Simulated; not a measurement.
Relaxed structure of CO2 on the (111) surface of MgO, one molecule per 31.3 Å² (the molecule's atoms stand last):

```
CELL_PARAMETERS angstrom
6.01585 0.00000 0.00000
-3.00792 5.20988 0.00000
0.00000 0.00000 25.20080
ATOMIC_POSITIONS crystal
O 0.16667 0.33333 0.31745
O 0.16667 0.83333 0.31745
O 0.66667 0.33333 0.31745
O 0.66667 0.83333 0.31745
Mg 0.33333 0.16667 0.36618
Mg 0.33333 0.66667 0.36618
Mg 0.83333 0.16667 0.36618
Mg 0.83333 0.66667 0.36618
O 0.50000 0.50000 0.41491
O 0.50000 0.00000 0.41491
O 0.00000 0.50000 0.41491
O 0.00000 0.00000 0.41491
Mg 0.66665 0.33337 0.45925
Mg 0.66661 0.83325 0.45923
Mg 0.16673 0.33339 0.45924
Mg 0.16666 0.83329 0.45923
O 0.83328 0.66656 0.51385
O 0.83334 0.16671 0.51403
O 0.33327 0.66657 0.51379
O 0.33337 0.16672 0.51388
Mg 0.00021 0.50031 0.55864
Mg 0.00006 0.99976 0.55862
Mg 0.49999 0.50014 0.55858
Mg 0.49964 0.99966 0.55863
O 0.00217 0.49977 0.71949
C 0.14599 0.71270 0.73143
O 0.28974 0.92552 0.74335
```

Theory: DFT PBE, scalar-relativistic, plane waves, PAW. Settings: cutoff 420 eV, Γ-centred mesh 3×3×1 on the computed 27-atom cell, Gaussian smearing of 0.05 eV; no spin polarisation. The cell repeats along c with a dipole correction in the vacuum.

The slab and the molecular layer are also computed alone at these places.

Q: How does the adsorption energy per molecule split into interaction and deformation?

A: E_ads = -0.023 eV: interaction of the rigid parts -0.021 eV, deformation of the slab +0.001 eV, deformation of the molecule with its lateral interactions -0.003 eV.

Q: How much charge moves across the plane at z = 16.10 Å, midway between slab and molecule?

A: No net charge (under 0.01 e); half the integral of |Δρ| is 0.02 e.

Spin polarisation was left out, and a magnetic state may lie lower.

Wall times, where recorded: PBE cell relaxation (2 atoms), 1.8 s on 4 threads; PBE single point (3 runs, 3 to 27 atoms), 1.1 to 9.9 s each on 4 threads; PBE relaxation (5 runs, 3 to 27 atoms), 43 s to 2.7 min each on 1 to 4 threads. They ran on various AMD EPYC and Arm Neoverse processors (where recorded). Launch command of the longest: `dft run input.yaml --threads 4 --pin off --max-ram 10240MiB --backend cpu --events-out ev --progress --plain --runs-dir out`. This isn't a like-for-like benchmark. Some hosts were shared, and the program was a development build.
